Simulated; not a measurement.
LaBi: one input, then a changed one

The cell is COD entry 9008657, as deposited and not checked against the literature; nothing was relaxed. It differs from other determinations. The listed cell was then made from it by scaling, straining or moving an atom.

First run: DFT, PBEsol, PAW with the program's default frozen-core files, scalar-relativistic.

Command: `dft run input.yaml --threads 1 --pin off --max-ram 2048MiB --backend cpu --events-out ev --progress --plain --runs-dir out` The run took 6.2 s on 1 thread of Arm Neoverse V1, on a shared host, peak memory 0.44 GiB.

```yaml
crystal:
  lattice:
    - [0.0, 3.2381364536, 3.2381364536]
    - [3.2381364536, 0.0, 3.2381364536]
    - [3.2381364536, 3.2381364536, 0.0]
  atoms:
    - { symbol: La, position: [0.0, 0.0, 0.0] }
    - { symbol: Bi, position: [0.5, 0.5, 0.5] }
kpoints:
  mp_grid: { grid: [10, 10, 10] }
scf:
  occupations: { method: fermi_dirac, width: 0.03 }
hamiltonian:
  xc: pbesol
  pseudopotentials: { kind: paw }
output:
  forces: true
  stress: true
  eigenvalues: true
  efg: { contact_densities: true }
```

Result: converged; pressure 2.12 GPa; no gap on the k mesh; 6 SCF iterations.

No spin–orbit coupling, which matters for the heavy atoms here.

The input is then changed:

```diff
@@ -5,6 +5,6 @@
     - [3.2381364536, 3.2381364536, 0.0]
   atoms:
-    - { symbol: La, position: [0.0, 0.0, 0.0] }
-    - { symbol: Bi, position: [0.5, 0.5, 0.5] }
+    - { symbol: La, position: [0.0, 0.0, 0.0], spin: 2.0 }
+    - { symbol: Bi, position: [0.5, 0.5, 0.5], spin: 1.0 }
 kpoints:
   mp_grid: { grid: [10, 10, 10] }
@@ -19,3 +19,5 @@
   eigenvalues: true
   efg: { contact_densities: true }
+magnetization:
+  spin_polarized: true
```

(1) What does the second run give?

## Answers

(1) It converged; pressure 2.12 GPa; moment 0.00 μB; 9 SCF iterations.
